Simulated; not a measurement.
# TaRu (Pm-3m): further runs

One crystal, TaRu, is run at these levels: LDA; tasks: single point, equation of state.

Everything below comes from runs of the program. Logs are shortened: lines on timing, memory, paths and dates and some standing lists are left out, and cuts for length are marked.

### 1 Starting point

It takes space group Pm-3m (No. 221, cubic). The conventional cell has a = 3.187 Å, b = 3.187 Å, c = 3.187 Å, α = 90.00°, β = 90.00°, γ = 90.00°. Ta (site symmetry m-3m) is surrounded by 8 Ru at 2.76 Å. Around Ru (site symmetry m-3m) lie 8 Ta at 2.76 Å.

### 2 Single point, LDA, 15.21 Å³/atom (volume scaled by 0.94)

The input, input.yaml:

```yaml
crystal:
  lattice:
    - [3.1219409285, 0.0, 0.0]
    - [0.0, 3.1219409285, 0.0]
    - [0.0, 0.0, 3.1219409285]
  atoms:
    - { symbol: Ta, position: [0.5, 0.5, 0.5] }
    - { symbol: Ru, position: [0.0, 0.0, 0.0] }
kpoints:
  mp_grid: { grid: [8, 8, 8] }
scf:
  occupations: { method: fermi_dirac, width: 0.05 }
hamiltonian:
  xc: lda
  pseudopotentials: { kind: all_electron, lapw: { basis_error: 0.001 } }
output:
  forces: true
  stress: true
  eigenvalues: true
```

Potentials or basis: all-electron LAPW, scalar-relativistic.

The run is started by

```console
$ dft run input.yaml --threads 1 --pin off --max-ram 3072MiB --backend cpu --events-out ev --progress --plain --runs-dir out
```

Standard output:

```text
Warning: RAYON_NUM_THREADS=1 ignored (pool sized by the plan → 1); use --threads N
LAPW: plane waves up to 8.636 Å⁻¹, error target 1.0e-3 eV per atom; small_component_spin mean_spin; Ru in spheres of 1.317 Å, 32 of its electrons in bands, Dirac shells []; Ta in spheres of 1.387 Å, 43 of its electrons in bands, Dirac shells [] (how accurate: hamiltonian.pseudopotentials.lapw.basis_error, Limitations)
Engine: dft, aarch64-unknown-linux-gnu
Pseudopotentials: kind: all_electron
Pseudopotential: Ta, LAPW, valence charge 43, lapw/all_electron/scalar/gaussian/Ta, Koelling and Harmon's equation, gaussian nucleus
Pseudopotential: Ru, LAPW, valence charge 32, lapw/all_electron/scalar/gaussian/Ru, Koelling and Harmon's equation, gaussian nucleus
Functional definition: SPW92
  exchange = slater_x
  correlation = pw_c
Crystal: 2 atoms, lattice volume = 30.428 Å³
Basis set: ecut = 284.1486671074146 eV, 341 PW (Γ), exchange–correlation at level 2
Bands: 45, of which v1, the nominal top of the filled ones, is band 38 counted from 1 (37 counted from 0)
Symmetry: 48 space group operations
Space group: Pm-3m (ITA 221), of the structure as read, at distance tolerance 3.1e-5 Å
k-points: 35 of 512
Non-local potential: Ta, projectors of the file, none
Non-local potential: Ru, projectors of the file, none
Initial density: superposition of atomic densities (chi_scale 0.1, normalization cell, long waves kept (reshape's long-wave potential 0.00 eV rms))
Initial wavefunctions: plane waves of lowest kinetic energy (no species holds an atomic orbital)
Functional: x = slater, c = lda
iter 1 solved again at ethr=1.88e-3 eV; its pass at ethr=1.00e-1 eV (dr2=1.41e0 eV) is discarded
SCF iter   1: F=—  HF=-547496.126106 eV  |F-HF|=—  |Δ(HF+E_count)|=         —  Δρ=6.40e-2  dr2=1.41e0  ethr=1.88e-3  ⟨swp⟩=2.0  Hψ=9423  notcnv=0
preconditioner: auto → Kerker (q_TF=auto, 3.171 Å⁻¹)  [metal: Δε(μ)=0.075 eV  Ē_g=21.300 eV  σ=0.050 eV  W_gap=0.35  n_scr=18 (ndim 8)  ℏωp=38.7 eV  f_vac=0.000  D(μ)=2.35/eV (n_scr^D=26)]
SCF iter   2: F=—  HF=-547496.764019 eV  |F-HF|=—  |Δ(HF+E_count)|=   6.38e-1  Δρ=9.09e-2  dr2=4.58e0  ethr=1.88e-3  ⟨swp⟩=2.3  Hψ=4670  notcnv=0  recentre
iter 3 solved again at ethr=1.20e-4 eV; its pass at ethr=1.88e-3 eV (dr2=8.99e-2 eV) is discarded
SCF iter   3: F=—  HF=-547495.170370 eV  |F-HF|=—  |Δ(HF+E_count)|=    1.59e0  Δρ=2.14e-2  dr2=8.99e-2  ethr=1.20e-4  ⟨swp⟩=2.0  Hψ=7616  notcnv=0
SCF iter   4: F=—  HF=-547495.072231 eV  |F-HF|=—  |Δ(HF+E_count)|=         —  Δρ=7.17e-3  dr2=1.92e-2  ethr=1.20e-4  ⟨swp⟩=2.0  Hψ=4651  notcnv=0
the basis was enlarged: its passes take 226.8 KiB over the memory plan, 1 of 1 planned eigensolver slots
SCF iter   5: F=—  HF=-547495.065722 eV  |F-HF|=—  |Δ(HF+E_count)|=   6.51e-3  Δρ=5.40e-3  dr2=8.09e-3  ethr=2.56e-5  ⟨swp⟩=2.0  Hψ=4668  notcnv=0
SCF iter   6: F=—  HF=-547495.068021 eV  |F-HF|=—  |Δ(HF+E_count)|=   2.30e-3  Δρ=3.42e-3  dr2=3.90e-3  ethr=1.08e-5  ⟨swp⟩=2.0  Hψ=4630  notcnv=0
SCF iter   7: F=—  HF=-547495.067365 eV  |F-HF|=—  |Δ(HF+E_count)|=   6.56e-4  Δρ=3.41e-3  dr2=6.31e-3  ethr=5.20e-6  ⟨swp⟩=2.0  Hψ=4399  notcnv=0
SCF iter   8: F=—  HF=-547495.066008 eV  |F-HF|=—  |Δ(HF+E_count)|=   1.36e-3  Δρ=8.58e-4  dr2=3.00e-4  ethr=5.20e-6  ⟨swp⟩=2.0  Hψ=4285  notcnv=0
SCF iter   9: F=—  HF=-547495.065901 eV  |F-HF|=—  |Δ(HF+E_count)|=   1.07e-4  Δρ=2.51e-4  dr2=2.88e-5  ethr=4.00e-7  ⟨swp⟩=2.0  Hψ=4668  notcnv=0
SCF iter  10: F=—  HF=-547495.065898 eV  |F-HF|=—  |Δ(HF+E_count)|=   3.38e-6  Δρ=1.33e-4  dr2=1.00e-5  ethr=3.84e-8  ⟨swp⟩=2.0  Hψ=4668  notcnv=0
SCF iter  11: F=—  HF=-547495.065896 eV  |F-HF|=—  |Δ(HF+E_count)|=   1.37e-6  Δρ=3.79e-5  dr2=8.85e-7  ethr=1.34e-8  ⟨swp⟩=2.0  Hψ=4668  notcnv=0
SCF iter  12: F=-547495.065896 eV  HF=-547495.065896 eV  |F-HF|=5.13e-8  |Δ(HF+E_count)|=   1.14e-7  Δρ=1.02e-5  dr2=5.48e-8  ethr=1.18e-9  ⟨swp⟩=2.0  Hψ=4668  notcnv=0
SCF 1 converged in 12 iterations: F = -547495.065896 eV  dr2 = 5.48e-8
SCF converged after 12 iterations
Free energy (F): -547495.065896 eV
Harris-Foulkes:  -547495.065896 eV  (|F-HF|=5.13e-8)
Internal energy: -547495.039895 eV  (E = F + TS)
E sigma→0 (E₀):  -547495.052896 eV
Entropy (-TS):   -0.026001 eV (-13.001 meV/atom)
Fermi energy:    26.960743 eV
--- Per-component energies (eV) ---
  E_band       = -8965.324132
  E_kinetic    = 601583.149229
  E_xc         = -11892.703617
  E_electrostatic = -1137185.485506  (all electrons and nuclei)
  E_smearing   = -0.026001  (= −TS)
  E_closure    = 0.000000  (closes the sum)
  E_atoms      = -547473.053281  (free atoms, spherical and without spin; not in F)
  Σ components = -547495.065896   (vs F -547495.065896, Δ=0.00e0)
  Basis errors (estimates in eV, not in F): energy 2.6e-4 per atom: plane waves 2.2e-4 (1.2e-4 summed), levels above the bands 6.1e-89, relativity 9.8e-9, radial functions 3.4e-5, core shells 6.0e-8; eigenvalues (radial functions only) 3.6e-6; not estimated: angular momenta, meshes, grids; target (lapw.basis_error) 1.0e-3; muffin-tin radii Ru 1.317 Å, Ta 1.387 Å
--- Forces (eV/Å), atoms counted from 1 ---
  atom   1  Ta    -0.00000000     0.00000000    -0.00000000
  atom   2  Ru    -0.00000000     0.00000000     0.00000000
  max |Σ_I F_I| component: 1.08e-29 eV/Å
--- Stress (GPa, compression-positive) ---
       -0.421203       0.000000       0.000000
        0.000000      -0.421203       0.000000
        0.000000       0.000000      -0.421203
  P = ⅓ Tr σ = -0.4212 GPa (-4.212 kbar)
--- Band table (eV; the first three rows and the last of 35) ---
  k-point 0: bands = ["-416.4258", "-416.4258", "-416.4258", "-367.9922", "-367.9922", "-367.9922", "-243.1986", "-243.1986", "-243.1620", "-243.1620", "-243.1620", "-190.0804", "-190.0804", "-190.0716", "-190.0716", "-190.0716", "-46.1291", "-41.5432", "-16.1795", "-16.1795", "-16.1795", "-7.9013", "-7.9013", "-7.9013", "6.6190", "6.6190", "6.6190", "6.6269", "6.6269", "6.6269", "6.6312", "17.8626", "20.6449", "20.6449", "24.4275", "24.4275", "24.4275", "27.9886", "27.9886", "31.2733", "31.2733", "31.2733", "35.3176", "35.3176", "35.3176"]
  k-point 1: bands = ["-416.4258", "-416.4258", "-416.4258", "-367.9922", "-367.9922", "-367.9922", "-243.1986", "-243.1986", "-243.1620", "-243.1620", "-243.1620", "-190.0804", "-190.0804", "-190.0716", "-190.0716", "-190.0716", "-46.1273", "-41.5416", "-16.1962", "-16.1759", "-16.1759", "-7.9624", "-7.9020", "-7.9020", "6.6177", "6.6200", "6.6200", "6.6230", "6.6275", "6.6275", "6.6302", "18.2285", "20.8272", "20.9310", "24.4002", "24.4002", "24.5494", "27.5581", "28.1400", "30.1878", "30.1878", "31.0102", "34.2823", "36.7779", "36.7779"]
  k-point 2: bands = ["-416.4258", "-416.4258", "-416.4258", "-367.9922", "-367.9922", "-367.9922", "-243.1986", "-243.1986", "-243.1620", "-243.1620", "-243.1620", "-190.0804", "-190.0804", "-190.0716", "-190.0716", "-190.0716", "-46.1229", "-41.5379", "-16.2361", "-16.1672", "-16.1672", "-8.1075", "-7.9035", "-7.9035", "6.6141", "6.6148", "6.6212", "6.6212", "6.6279", "6.6305", "6.6305", "19.2345", "21.3588", "21.6309", "24.3709", "24.3709", "24.8813", "26.4781", "28.4309", "28.5607", "28.5607", "30.3545", "32.4561", "39.5010", "39.5010"]
  k-point 34: bands = ["-416.4258", "-416.4258", "-416.4258", "-367.9922", "-367.9922", "-367.9922", "-243.1986", "-243.1986", "-243.1620", "-243.1620", "-243.1620", "-190.0804", "-190.0804", "-190.0716", "-190.0716", "-190.0716", "-46.0989", "-41.4987", "-16.2728", "-16.2728", "-16.2728", "-8.2344", "-8.2344", "-8.2344", "6.6140", "6.6140", "6.6140", "6.6197", "6.6344", "6.6344", "6.6344", "23.0637", "23.0637", "23.0637", "23.8291", "23.8291", "23.8291", "26.6792", "26.6792", "31.4485", "31.4485", "34.2494", "35.1047", "36.9199", "36.9199"]
```

It took 16 s on 1 thread of Arm Neoverse V2, shared host; peak memory 0.35 GiB.

Results:

```
Free energy            : -547495.0659 eV
Pressure               : -0.4 GPa
Band gap on the k mesh : none (metal or under the smearing width)
```

### 3 Single point, LDA, 15.54 Å³/atom (volume scaled by 0.96)

input.yaml, as its differences from that of step 2:

```diff
@@ -2,5 +2,5 @@
   lattice:
-    - [3.1219409285, 0.0, 0.0]
-    - [0.0, 3.1219409285, 0.0]
-    - [0.0, 0.0, 3.1219409285]
+    - [3.1439271524, 0.0, 0.0]
+    - [0.0, 3.1439271524, 0.0]
+    - [0.0, 0.0, 3.1439271524]
   atoms:
```

Potentials or basis: all-electron LAPW, scalar-relativistic.

The run is started by

```console
$ dft run input.yaml --threads 1 --pin off --max-ram 3072MiB --backend cpu --events-out ev --progress --plain --runs-dir out
```

It took 15 s on 1 thread of Arm Neoverse V2, shared host; peak memory 0.34 GiB.

The run converged. Its results:

```
Free energy            : -547495.0525 eV
Pressure               : -6.1 GPa
Band gap on the k mesh : none (metal or under the smearing width)
```

### 4 Single point, LDA, 15.86 Å³/atom (volume scaled by 0.98)

input.yaml, as its differences from that of step 3:

```diff
@@ -2,5 +2,5 @@
   lattice:
-    - [3.1439271524, 0.0, 0.0]
-    - [0.0, 3.1439271524, 0.0]
-    - [0.0, 0.0, 3.1439271524]
+    - [3.1656100938, 0.0, 0.0]
+    - [0.0, 3.1656100938, 0.0]
+    - [0.0, 0.0, 3.1656100938]
   atoms:
```

The run is started by

```console
$ dft run input.yaml --threads 1 --pin off --max-ram 3072MiB --backend cpu --events-out ev --progress --plain --runs-dir out
```

Run time: 13 s. Hardware: 1 thread of Arm Neoverse V2, shared host; peak memory 0.34 GiB.

Results (log left out):

```yaml
Free_energy: -547495.0175 eV
Pressure: -11.2 GPa
Band_gap_on_the_k_mesh: none (metal or under the smearing width)
```

### 5 Single point, LDA, 16.19 Å³/atom

input.yaml, as its differences from that of step 4:

```diff
@@ -2,5 +2,5 @@
   lattice:
-    - [3.1656100938, 0.0, 0.0]
-    - [0.0, 3.1656100938, 0.0]
-    - [0.0, 0.0, 3.1656100938]
+    - [3.187, 0.0, 0.0]
+    - [0.0, 3.187, 0.0]
+    - [0.0, 0.0, 3.187]
   atoms:
```

The run is started by

```console
$ dft run input.yaml --threads 1 --pin off --max-ram 3072MiB --backend cpu --events-out ev --progress --plain --runs-dir out
```

Run time: 15 s. Hardware: 1 thread of Arm Neoverse V2, shared host; peak memory 0.34 GiB.

The run converged. Its results:

```yaml
Free_energy: -547494.9631 eV
Pressure: -15.7 GPa
Band_gap_on_the_k_mesh: none (metal or under the smearing width)
```

### 6 Single point, LDA, 16.51 Å³/atom (volume scaled by 1.02)

input.yaml, as its differences from that of step 5:

```diff
@@ -2,5 +2,5 @@
   lattice:
-    - [3.187, 0.0, 0.0]
-    - [0.0, 3.187, 0.0]
-    - [0.0, 0.0, 3.187]
+    - [3.2081065754, 0.0, 0.0]
+    - [0.0, 3.2081065754, 0.0]
+    - [0.0, 0.0, 3.2081065754]
   atoms:
```

Potentials or basis: all-electron LAPW, scalar-relativistic.

The run is started by

```console
$ dft run input.yaml --threads 1 --pin off --max-ram 3072MiB --backend cpu --events-out ev --progress --plain --runs-dir out
```

Run time: 15 s. Hardware: 1 thread of Arm Neoverse V2, shared host; peak memory 0.34 GiB.

It converged, with:

```
Free energy            : -547494.8913 eV
Pressure               : -19.7 GPa
Band gap on the k mesh : none (metal or under the smearing width)
```

### 7 Single point, LDA, 16.83 Å³/atom (volume scaled by 1.04)

input.yaml, as its differences from that of step 6:

```diff
@@ -2,5 +2,5 @@
   lattice:
-    - [3.2081065754, 0.0, 0.0]
-    - [0.0, 3.2081065754, 0.0]
-    - [0.0, 0.0, 3.2081065754]
+    - [3.22893902, 0.0, 0.0]
+    - [0.0, 3.22893902, 0.0]
+    - [0.0, 0.0, 3.22893902]
   atoms:
```

The run is started by

```console
$ dft run input.yaml --threads 1 --pin off --max-ram 3072MiB --backend cpu --events-out ev --progress --plain --runs-dir out
```

It took 14 s on 1 thread of Arm Neoverse V2, shared host; peak memory 0.33 GiB.

It converged, with:

```yaml
Free_energy: -547494.8041 eV
Pressure: -23.3 GPa
Band_gap_on_the_k_mesh: none (metal or under the smearing width)
```

### 8 Single point, LDA, 17.16 Å³/atom (volume scaled by 1.06)

input.yaml, as its differences from that of step 7:

```diff
@@ -2,5 +2,5 @@
   lattice:
-    - [3.22893902, 0.0, 0.0]
-    - [0.0, 3.22893902, 0.0]
-    - [0.0, 0.0, 3.22893902]
+    - [3.2495060651, 0.0, 0.0]
+    - [0.0, 3.2495060651, 0.0]
+    - [0.0, 0.0, 3.2495060651]
   atoms:
```

The run is started by

```console
$ dft run input.yaml --threads 1 --pin off --max-ram 3072MiB --backend cpu --events-out ev --progress --plain --runs-dir out
```

Wall time 12 s (1 thread of Arm Neoverse V2, shared host); peak memory 0.34 GiB.

Results (log left out):

* Free energy: -547494.7032 eV
* Pressure: -26.6 GPa
* Band gap on the k mesh: none (metal or under the smearing width)

### 9 Equation of state, LDA

Potentials or basis: all-electron LAPW, scalar-relativistic.

No new run: the results of the series are fitted here.

What came out:

```yaml
Equilibrium_volume: "15.19 Å³/atom (rough: see the caveat)"
Bulk_modulus: 284 GPa (rough)
```

Energy against volume, from the lowest point:
```csv
volume (Å³/atom),energy (meV/atom)
15.214,0.00
15.538,6.68
15.861,24.21
16.185,51.42
16.509,87.29
16.833,130.89
17.156,181.37
```

Caveat: the minimum lies near or beyond the end of the volumes run.
